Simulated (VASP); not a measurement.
A calculation with VASP 6.6.1 of TiO (native input, structure from a POSCAR):

Contents of INCAR:

```
SYSTEM = TiO
PREC = Accurate ; ENCUT = 550
EDIFF = 1E-7 ; ISMEAR = 0
SIGMA = 0.1 ; LREAL = .FALSE.
LASPH = .TRUE. ; NELM = 100
ALGO = Fast ; ISIF = 2
LWAVE = .FALSE. ; LCHARG = .FALSE.
GGA = RP
```

File KPOINTS:

```
Automatic mesh
0
G
  6 6 9
  0 0 0
```

The input POSCAR:

```
TiO
1.0
    4.9890877720      0.0000000000      0.0000000000
   -2.4945438860      4.3206767523      0.0000000000
    0.0000000000      0.0000000000      2.8733134400
Ti O
3 3
Cartesian
    0.0000000000      0.0000000000      0.0000000000
   -0.0000000002      2.8804511683      1.4366567200
    2.4945438862      1.4402255840      1.4366567200
   -0.9839497862      1.7042510219      0.0000000000
    1.9678995725      0.0000000000      0.0000000000
    1.5105940998      2.6164257304      0.0000000000
```

Potentials or basis: VASP PAW PBE potentials, release 64 (Ti_sv_GW, O_GW).

Run with:

```console
$ cat potpaw_PBE.64/Ti_sv_GW/POTCAR potpaw_PBE.64/O_GW/POTCAR > POTCAR
$ mpirun -np 1 vasp_std > vasp.out
```

The cell comes from a database or a generator and needn't be the stable form of this composition.

Task: Write the same calculation in another form: ASE script, Cartesian positions.

Result: As run:

The input run.py:

```python
from ase.calculators.vasp import Vasp
from ase.dft.bandgap import bandgap
from ase.io import read

atoms = read('TiO.xyz')
calc = Vasp(
    directory='calc',
    xc='rpbe',
    pp='PBE',
    setups='gw',
    prec='Accurate',
    encut=550,
    ediff=1e-06,
    ismear=0,
    sigma=0.1,
    lreal=False,
    lasph=True,
    nelm=60,
    algo='Normal',
    isif=2,
    lwave=False,
    lcharg=False,
    kpts=[6, 6, 9],
    gamma=True,
    nbands=36,
)
atoms.calc = calc

print('energy (eV):', atoms.get_potential_energy())
print('free energy (eV):', atoms.get_potential_energy(force_consistent=True))
print('forces (eV/A):')
print(atoms.get_forces())
print('stress (eV/A^3, Voigt):', atoms.get_stress())
print('Fermi level (eV):', calc.get_fermi_level())
gap, top, bottom = bandgap(calc)
print('band gap (eV):', gap, 'from (spin, k, band)', top, 'to', bottom)
```

TiO.xyz

```xyz
6
Lattice="4.9890877720 0.0000000000 0.0000000000 -2.4945438860 4.3206767523 0.0000000000 0.0000000000 0.0000000000 2.8733134400" Properties=species:S:1:pos:R:3 pbc="T T T"
Ti     0.0000000000      0.0000000000      0.0000000000
Ti    -0.0000000002      2.8804511683      1.4366567200
Ti     2.4945438862      1.4402255840      1.4366567200
O     -0.9839497862      1.7042510219      0.0000000000
O      1.9678995725      0.0000000000      0.0000000000
O      1.5105940998      2.6164257304      0.0000000000
```

Potentials or basis: VASP PAW PBE potentials, release 64 (Ti_sv_GW, O_GW).

The run is started by

```bash
$ python run.py
```

Both were run:

|  | native input, structure from a POSCAR | ASE script, Cartesian positions |
| --- | --- | --- |
| Pressure | 6.3 GPa | 6.3 GPa |
| Largest force | 0.004 eV/Å | 0.004 eV/Å |
| Band gap on the k mesh | none (metal or under the smearing width) | none (metal or under the smearing width) |

Keys that steer only the numerical path or the files written may differ.

Caveat: the PAW data sets were made with another functional, which shifts forces and pressure a little; semilocal functionals often make such compounds metallic where correlation or magnetic order opens a gap, which also shifts bond lengths.

Of two timed runs behind this (RPBE single point; inputs of 6 atoms), the shorter took 76 s of wall time and the longer 3.4 min, on one MPI rank of Intel Xeon 6975P-C (Granite Rapids). The hosts were shared with other jobs.
